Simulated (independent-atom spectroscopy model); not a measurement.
# PrNi₅: photoelectron survey

Material: PrNi₅, density 8.486 g/cm³ (from a cell in the Crystallography Open Database). Simulated survey. Each area is atoms × Dirac-Hartree-Slater cross section × dipole angular factor (unpolarised light) × TPP-2M mean free path, with flat transmission and tabulated elemental binding energies, so there are no chemical shifts. The TPP-2M gap parameter is set to 0, which shortens the paths if the solid is an insulator. At this photon energy non-dipole terms are ignored and TPP-2M is extrapolated. Listed are full shells bound by more than 14 eV, with kinetic energy above 150 eV and area above 1 % of the strongest (a doublet is listed only if both partners pass the cuts on binding and kinetic energy, and then whole if its stronger partner passes 1 %); Auger lines and the 2s levels of N, O and F are left out, and shallow levels are bands in real solids.

Input settings:

```yaml
task: "xps"
elements: ["Pr", "Ni"]
counts: [1, 5]
density: 8.486   # g/cm^3
photon_energy: 9251.7   # eV
source_analyser_angle: 54.7   # deg
valence_electrons: 59
tpp_gap_parameter: 0.0   # eV
```

Conditions: photon energy 9251.7 eV, 54.7° between source and analyser.

```
binding energy (eV)  assignment  relative intensity
               22.3       Pr 5p                 1.0
               66.2    Ni 3p3/2                 2.7
               68.0    Ni 3p1/2                 1.5
              110.8       Ni 3s                 6.6
              115.1       Pr 4d                 2.5
              217.6    Pr 4p3/2                 4.6
              236.3    Pr 4p1/2                 2.7
              304.5       Pr 4s                 3.3
              852.7    Ni 2p3/2                19.3
              870.0    Ni 2p1/2                10.5
              928.8    Pr 3d5/2                 7.1
              948.3    Pr 3d3/2                 5.2
             1008.6       Ni 2s                41.7
             1242.0    Pr 3p3/2                19.6
             1337.0    Pr 3p1/2                11.4
             1511.0       Pr 3s                12.4
             5964.0    Pr 2p3/2                59.4
             6440.0    Pr 2p1/2                31.2
             6835.0       Pr 2s                21.0
             8333.0       Ni 1s               100.0
```

Q: How do the shares of the listed intensity compare with the atomic fractions?

A: Ni: 50.1 % of the intensity, 83.3 % of the atoms; Pr: 49.9 % of the intensity, 16.7 % of the atoms. Subshell cross sections and mean free paths differ from peak to peak.
